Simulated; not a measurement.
## How much do the gradients of ZnH₄C₂O₆ depend on the method?

Cell: a Materials Project structure (computed, not necessarily an observed phase), taken as it stands.

Space group C2/c (No. 15); a = 12.2313, b = 5.5134, c = 9.7807 Å, β = 127.46°.

| site | Wyckoff | site symmetry | x | y | z |
| --- | --- | --- | --- | --- | --- |
| Zn | 4e | 2 | 0.5000 | 0.0733 | 0.2500 |
| H3 | 8f | 1 | 0.7590 | 0.1144 | 0.3491 |
| H5 | 8f | 1 | 0.6564 | 0.1490 | 0.1430 |
| C | 8f | 1 | 0.4489 | 0.5744 | 0.1495 |
| O15 | 8f | 1 | 0.3297 | 0.9377 | 0.7588 |
| O16 | 8f | 1 | 0.4095 | 0.3700 | 0.0743 |
| O21 | 8f | 1 | 0.5880 | 0.7786 | 0.4249 |

One atom of each set is listed; the run and its k-mesh use a cell of 26 atoms with edges of 6.71, 6.71, 9.78 Å.

First run. The numbers come from a DFT calculation (PBE, plane waves and PAW, scalar-relativistic, 420 eV cutoff, Γ-centred 6×6×4 k-points, Fermi–Dirac smearing 0.05 eV).

```json
{"site": "Zn", "V_zz (10²¹ V/m²)": "3.54", "η": "0.72"}
{"site": "H3", "V_zz (10²¹ V/m²)": "3.28", "η": "0.11"}
{"site": "H5", "V_zz (10²¹ V/m²)": "3.28", "η": "0.11"}
{"site": "C", "V_zz (10²¹ V/m²)": "3.12", "η": "0.37"}
{"site": "O15", "V_zz (10²¹ V/m²)": "-13.10", "η": "0.74"}
{"site": "O16", "V_zz (10²¹ V/m²)": "-10.05", "η": "0.82"}
{"site": "O21", "V_zz (10²¹ V/m²)": "-10.23", "η": "0.82"}
```

Second run. The same atoms and settings, except that the functional is r2SCAN and the cutoff is 500 eV.

(1) What does the second run give?

## Answers

(1) 

```json
{"site": "Zn", "V_zz": "3.44", "η": "0.73", "change of V_zz": "-0.10"}
{"site": "H3", "V_zz": "3.18", "η": "0.12", "change of V_zz": "-0.10"}
{"site": "H5", "V_zz": "3.19", "η": "0.11", "change of V_zz": "-0.09"}
{"site": "C", "V_zz": "3.57", "η": "0.29", "change of V_zz": "+0.45"}
{"site": "O15", "V_zz": "-13.36", "η": "0.75", "change of V_zz": "-0.26"}
{"site": "O16", "V_zz": "-10.67", "η": "0.80", "change of V_zz": "-0.62"}
{"site": "O21", "V_zz": "-10.81", "η": "0.81", "change of V_zz": "-0.58"}
```

The largest change of V_zz is on O16, from -10.05 to -10.67. In per cent, |V_zz| changes by -3 on Zn, -3 on H, +14 on C, +2 to +6 on O (all sites that start above 0.5).

The lattice is static: at room temperature water may turn and average the couplings of its hydrogen.
For the first run: The largest force is 0.3 eV/Å, so the atoms aren't at the calculated equilibrium and relaxing them would move these values.
For the second run: At this cell the principal stresses reach 7 GPa in size with r2SCAN, which can matter for small gradients. The largest force is 0.8 eV/Å, so the atoms aren't at the calculated equilibrium and relaxing them would move these values. With these PAW files V_zz is typically within 2 to 3 % of all-electron values, but misses above 10 % occur on Zn.

Timing: of two timed runs behind this (inputs of 26 atoms), the shorter took 85 s of wall time and the longer 3.1 min, on one thread of Arm Neoverse V2. Launch command: `dft run input.yaml --threads 1 --pin off --max-ram 2560MiB --backend cpu --events-out ev --progress --plain --runs-dir out`. The hosts were shared with other jobs. The program was a development build.
